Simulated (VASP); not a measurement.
A run of VASP 6.6.1:

Contents of INCAR:

```
SYSTEM = RbH
PREC     = Accurate       ! precision mode
ENCUT    = 600            ! plane-wave cutoff, eV
EDIFF    = 1E-6           ! SCF threshold, eV
ISMEAR   = 0              ! smearing method
SIGMA    = 0.02           ! smearing width, eV
LREAL    = .False.        ! projectors in reciprocal space
LASPH    = .True.         ! aspherical terms in the spheres
NELM     = 60             ! most SCF steps
ALGO     = Normal         ! electronic algorithm
ISIF     = 3              ! what is computed and relaxed
LWAVE    = .False.        ! write WAVECAR
LCHARG   = .False.        ! write CHGCAR
GGA      = PE             ! functional
IBRION   = 2              ! ionic algorithm
NSW      = 100            ! ionic steps
EDIFFG   = -0.005         ! ionic threshold
```

KPOINTS

```
regular mesh
0
Gamma
  8 8 8
  0 0 0
```

Contents of POSCAR:

```
RbH
1.0
    0.0000000000      3.0185000000      3.0185000000
    3.0185000000      0.0000000000      3.0185000000
    3.0185000000      3.0185000000      0.0000000000
Rb H
1 1
Direct
    0.0000000000      0.0000000000      0.0000000000
    0.5000000000      0.5000000000      0.5000000000
```

Potentials or basis: VASP PAW PBE potentials, release 64 (Rb_sv, H).

Launch:

```bash
$ cat potpaw_PBE.64/Rb_sv/POTCAR potpaw_PBE.64/H/POTCAR > POTCAR
$ mpirun -np 1 vasp_std > vasp.out
```

Hardware: 1 thread of Intel(R) Xeon(R) 6975P-C (Granite Rapids) (shared host).

Problem. How long does it take, and how much memory?

Solution. Run time: 17 s on 1 thread of Intel(R) Xeon(R) 6975P-C (Granite Rapids), with other jobs on the host, peak memory 0.22 GiB. Counts: scf iterations 24, k points 29, ion steps 3.
